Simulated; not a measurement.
**CsCaBr₃: zone-centre modes**

Computed with DFT PBEsol, scalar-relativistic, plane waves, PAW. Settings: plane waves to 420 eV, k-mesh 4×4×2 (Γ-centred), Gaussian smearing 0.05 eV. No spin polarisation.

The undisturbed cell (relaxed at this level; it needn't be the usual structure):

```yaml
crystal:
  lattice:
    - [5.63788, 0.00000, 0.00000]
    - [0.00000, 5.63788, 0.00000]
    - [0.00000, 0.00000, 11.27575]
  atoms:
    - { symbol: Cs, position: [0.00000, 0.00000, 0.00000] }
    - { symbol: Cs, position: [0.00000, 0.00000, 0.50000] }
    - { symbol: Ca, position: [0.50000, 0.50000, 0.25000] }
    - { symbol: Ca, position: [0.50000, 0.50000, 0.75000] }
    - { symbol: Br, position: [0.50000, 0.00000, 0.25000] }
    - { symbol: Br, position: [0.50000, 0.00000, 0.75000] }
    - { symbol: Br, position: [0.00000, 0.50000, 0.25000] }
    - { symbol: Br, position: [0.00000, 0.50000, 0.75000] }
    - { symbol: Br, position: [0.50000, 0.50000, 0.50000] }
    - { symbol: Br, position: [0.50000, 0.50000, 0.00000] }
```

Harmonic modes by finite displacements of 0.02 Å, without the LO–TO term. The cell doubles the primitive one, so its zone centre also holds the primitive cell's point q = (0, 0, 1/2).

(1) At this geometry, is the structure stable against these modes?

(2) List the wavenumbers in cm⁻¹.

## Answers

(1) Yes: no mode is imaginary beyond 10 cm⁻¹, and only the three translations lie near zero.

(2) 0, 0, 0, 25, 25, 28, 28, 29, 29, 29, 36, 36, 36, 40, 44, 44, 44, 57, 67, 67, 69, 69, 69, 159, 208, 208, 208, 208, 208, 212.

Cost: 1 run of about 2.6 core-minutes, on Arm Neoverse N1 (shared hosts).